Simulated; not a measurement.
TlBiSe2:

```
Bi Tl Se
1.0
     2.14116    1.23620    7.58498
    -2.14116    1.23620    7.58498
     0.00000   -2.47240    7.58498
Bi Tl Se
1 1 2
Direct
  0.00000 0.00000 0.00000
  0.50000 0.50000 0.50000
  0.26120 0.26120 0.26120
  0.73880 0.73880 0.73880
```

The cell comes from a database or a generator and needn't be the stable form of this composition.

* Program: an electronic-structure code
* Task: single point
* Functional: PBE
* Potentials or basis: all-electron LAPW, scalar-relativistic
* Cutoff: 203 eV (chosen from the basis error)
* Basis error allowed: 0.001 eV/atom
* k mesh: 7 × 7 × 7
* Occupations: fermi-dirac, width 0.05 eV
* Spin: no spin polarisation

On this cell: pressure 1.0 GPa; largest force 0.100 eV/Å; band gap on the k mesh 0.20 eV, direct.

The same run follows on a disturbed copy (atoms moved at random, drawn with an rms of 0.05 Å):

```
CELL_PARAMETERS angstrom
2.14116 1.23620 7.58498
-2.14116 1.23620 7.58498
0.00000 -2.47240 7.58498
ATOMIC_POSITIONS crystal
Bi 0.99708 0.00058 0.00187
Tl 0.49761 0.49748 0.50636
Se 0.26127 0.26542 0.25539
Se 0.75190 0.73933 0.72681
```

**Question.** What does the disturbed cell give?

**Answer.** The energy moves by +0.7 meV/atom; pressure 0.9 GPa; largest force 0.135 eV/Å; band gap on the k mesh 0.19 eV, direct.

Forces on the atoms (eV/Å):
```
Bi   0.018  0.047  0.046
Tl   0.003  0.029 -0.024
Se   0.069  0.023 -0.043
Se  -0.090 -0.099  0.021
```

Stress tensor (GPa, compression positive):
```
 0.86 -0.11 -0.23
-0.11  1.08 -0.20
-0.23 -0.20  0.85
```

Caveats: spin-orbit coupling is left out, which as a rule narrows the gap of such compounds by several tenths of an eV; an odd mesh through Γ misses points on the zone boundary, where band edges often lie.

Time and hardware: of two timed runs behind this (PBE single point; inputs of 4 atoms), the shorter needed 77 s of wall time and the longer 8.2 min, on 2 threads of Intel Xeon at 2.5 GHz (Skylake/Cascade Lake). Launch command: `dft run input.yaml --threads 2 --pin off --max-ram 6144MiB --backend cpu --events-out ev --progress --plain --runs-dir out`. The hosts were shared with other jobs. The program was a development build.
